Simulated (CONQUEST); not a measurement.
GaP:

```
Ga P
1.0
     3.85409    0.00000    0.00000
     0.00000    3.85409    0.00000
     0.00000    0.00000    5.45050
Ga P
2 2
Direct
  0.00000 0.00000 0.00000
  0.50000 0.50000 0.50000
  0.00000 0.50000 0.25000
  0.50000 0.00000 0.75000
```

Base run:

| Item | Value |
| --- | --- |
| Program | CONQUEST 1.3 |
| Functional | PBE |
| Potentials or basis | PseudoDojo NC PBE, DZP, grid cutoff 120 Ha |
| k mesh | 7 × 7 × 5 |
| Occupations | fermi-dirac, width 0.05 eV |
| Spin | no spin polarisation |

Its results: band gap on the k mesh 1.54 eV; pressure 3.4 GPa.

**Question.** The run is repeated on the same cell with these changes: potentials or basis from PseudoDojo NC PBE, DZP, grid cutoff 120 Ha to PseudoDojo NC PBE, SZ, grid cutoff 120 Ha. What comes out?

**Answer.** Band gap on the k mesh 2.12 eV; pressure 9.1 GPa.

Caveats: the box holds several primitive cells, so bands are folded and the points are those of the box's own zone; the basis of atomic orbitals isn't converged, which shifts pressures, moduli and gaps; an odd mesh through Γ misses points on the zone boundary, where band edges often lie (some runs); the atomic basis is small (some runs); the run breaks the cell's symmetry a little (some runs).

Of two timed runs behind this (PBE single point), the shorter took 25 s of wall time and the longer 55 s, on one thread of Intel Xeon Platinum 8259CL (Skylake/Cascade Lake) or Intel Xeon Platinum 8488C (Sapphire Rapids). Launch command: `Conquest`. The hosts were shared with other jobs.
